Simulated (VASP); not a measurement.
Si:

```
Si
1.0
     2.62054    0.00000    0.00000
    -1.31027    2.26946    0.00000
     0.00000    0.00000    2.46635
Si
1
Direct
  0.00000 0.00000 0.00000
```

This isn't the form of Si at room conditions, which is diamond.

```yaml
Program: VASP 6.6.1
Task: relaxation of cell and atoms
Functional: revPBE
Potentials_or_basis: VASP PAW PBE potentials, release 64 (Si)
Cutoff: 600 eV
k_mesh: 12 × 12 × 11
Occupations: fermi-dirac, width 0.05 eV
Spin: no spin polarisation
```

At the start: pressure 3.9 GPa; volume 14.67 Å³/atom.

Question: Where does the relaxation end?

Answer: Over 3 steps the energy falls by 7.2 meV/atom and the volume is 15.14 Å³/atom (+3.2 %); space group P6/mmm (No. 191, to 0.05 Å).

The path:
```tsv
step	energy change (eV)	largest force (eV/Å)	pressure (GPa)	volume (Å³)
1	0.0000	0.0000	3.91	14.67
2	-0.0046	0.0000	-1.97	15.44
3	-0.0072	0.0000	0.08	15.14
```

Final structure:
```
CELL_PARAMETERS angstrom
2.63784 0.00000 0.00000
-1.31892 2.28443 0.00000
0.00000 0.00000 2.51271
ATOMIC_POSITIONS crystal
Si 0.00000 0.00000 0.00000
```

Caveat: the PAW data sets were made with another functional, which shifts forces and pressure a little.

Cost: the revPBE cell relaxation behind this took 13 s of wall time on one MPI rank of AMD EPYC 9R45 (Zen 5). Command: `mpirun -np 1 vasp_std > vasp.out`. The host was shared with other jobs, which can slow a run.
